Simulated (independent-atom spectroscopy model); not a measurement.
## KEuS₂: X-ray fluorescence

Material: KEuS₂, density 4.006 g/cm³ (from a cell in the Crystallography Open Database). Simulated primary fluorescence of a thick homogeneous sample (Sherman equation, xraylib cascade cross sections); no secondary enhancement or detector response. Only a fixed set of main lines is modelled (Kα, Kβ; from Sc Lℓ, Lη, Lα, Lβ1-4,6,15, Lγ1-3; from Gd Mα and Mβ, which are rough), and Siegbahn partners within 80 eV are merged at their weighted mean. Lines under 1 keV or 0.3 % are left out.

Conditions: 15 keV photons, incidence 90°, take-off 30° from the surface.

```csv
energy (keV),assignment,relative intensity,depth (μm)
2.307,"S Kα1,2",1.7,0.80
3.313,"K Kα1,2",4.8,1.4
3.590,"K Kβ1,3",0.67,1.7
5.177,Eu Lℓ,3.1,3.3
5.817,Eu Lη,1.6,4.4
5.843,"Eu Lα1,2",100.0,4.4
6.438,Eu Lβ4,11.9,5.5
6.457,Eu Lβ1,75.6,5.5
6.571,Eu Lβ3,17.9,5.8
6.617,Eu Lβ6,1.3,5.9
6.844,"Eu Lβ2,15",24.0,6.3
7.484,Eu Lγ1,10.0,4.3
7.784,"Eu Lγ2,3",4.7,3.7
```

The depth is the 1/e sampling depth of each line in this geometry.

Q: How do the shares of the listed intensity compare with the atomic fractions?

A: Eu: 97.2 % of the intensity, 25.0 % of the atoms; K: 2.1 % of the intensity, 25.0 % of the atoms; S: 0.6 % of the intensity, 50.0 % of the atoms. Excitation, fluorescence yield and absorption in the matrix differ from line to line.
